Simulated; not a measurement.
Geometry optimisation: input, command and trajectory.

```yaml
crystal:
  lattice:
    - [4.2603115325, 0.0, 0.0]
    - [-2.1301557662, 3.6895380152, 0.0]
    - [0.0, 0.0, 7.3465914073]
  atoms:
    - { symbol: Sr, position: [0.0, 0.0, 0.0] }
    - { symbol: Zn, position: [0.6666666667, 0.3333333333, 0.3705703329] }
    - { symbol: Zn, position: [0.3333333333, 0.6666666667, 0.6294296671] }
    - { symbol: As, position: [0.6666666667, 0.3333333333, 0.7267190704] }
    - { symbol: As, position: [0.3333333333, 0.6666666667, 0.2732809296] }
basis:
  ecutwfc: 420
kpoints:
  mp_grid: { grid: [12, 12, 6] }
hamiltonian:
  xc: lda
scf:
  occupations: { method: gaussian, width: 0.01 }
output:
  forces: true
  stress: true
  eigenvalues: true
relax:
  adjacent_minimum: "off"
  f_tol: 0.01
  max_steps: 30
  cell: { stress_tol: 0.1, fix: [volume] }
```

```bash
dft run input.yaml --threads 2 --pin off --max-ram 5120MiB --backend cpu --events-out ev --progress --plain --runs-dir out
```

Level of theory: DFT LDA, scalar-relativistic, plane waves, PAW.

The volume is held at 1.1 times that of the relaxed cell.

Of 4 frames 3 are shown, positions in Å and forces in eV/Å; the SCF threshold varies from step to step. Steps run on the plane waves of an earlier cell, with a Pulay correction in the pressure. The basis is chosen afresh for the last frame, the zero of the energies, and at times for earlier ones too; energy and pressure step there, also at an unchanged geometry.

```xyz
5
Lattice="4.2603 0.0000 0.0000 -2.1302 3.6895 0.0000 0.0000 0.0000 7.3466" Properties=species:S:1:pos:R:3:forces:R:3 pbc="T T T" step=1 free_energy_over_end_meV_per_atom=0.26 pressure_GPa=-5.28
Sr    0.0000    0.0000    0.0000    0.0000    0.0000    0.0000
Zn    2.1302    1.2298    2.7224    0.0000    0.0000    0.0101
Zn    0.0000    2.4597    4.6242    0.0000    0.0000   -0.0101
As    2.1302    1.2298    5.3389    0.0000    0.0000   -0.0954
As    0.0000    2.4597    2.0077    0.0000    0.0000    0.0954
5
Lattice="4.2571 0.0000 0.0000 -2.1285 3.6868 0.0000 0.0000 0.0000 7.3577" Properties=species:S:1:pos:R:3:forces:R:3 pbc="T T T" step=2 free_energy_over_end_meV_per_atom=0.00 pressure_GPa=-5.17
Sr    0.0000    0.0000    0.0000    0.0000    0.0000    0.0000
Zn    2.1285    1.2289    2.7278    0.0000    0.0000   -0.0059
Zn    0.0000    2.4578    4.6299    0.0000    0.0000    0.0059
As    2.1285    1.2289    5.3321    0.0000    0.0000    0.0101
As    0.0000    2.4578    2.0256    0.0000    0.0000   -0.0101
5
Lattice="4.2579 0.0000 0.0000 -2.1289 3.6874 0.0000 0.0000 0.0000 7.3549" Properties=species:S:1:pos:R:3:forces:R:3 pbc="T T T" step=4 free_energy_over_end_meV_per_atom=0.00 pressure_GPa=-5.18
Sr    0.0000    0.0000    0.0000    0.0000    0.0000    0.0000
Zn    2.1289    1.2291    2.7257    0.0000    0.0000   -0.0017
Zn    0.0000    2.4583    4.6293    0.0000    0.0000    0.0017
As    2.1289    1.2291    5.3315    0.0000    0.0000    0.0000
As    0.0000    2.4583    2.0235    0.0000    0.0000    0.0000
```

It took 44 s on 2 threads of Arm Neoverse V2, with other jobs on the host, peak memory 0.62 GiB.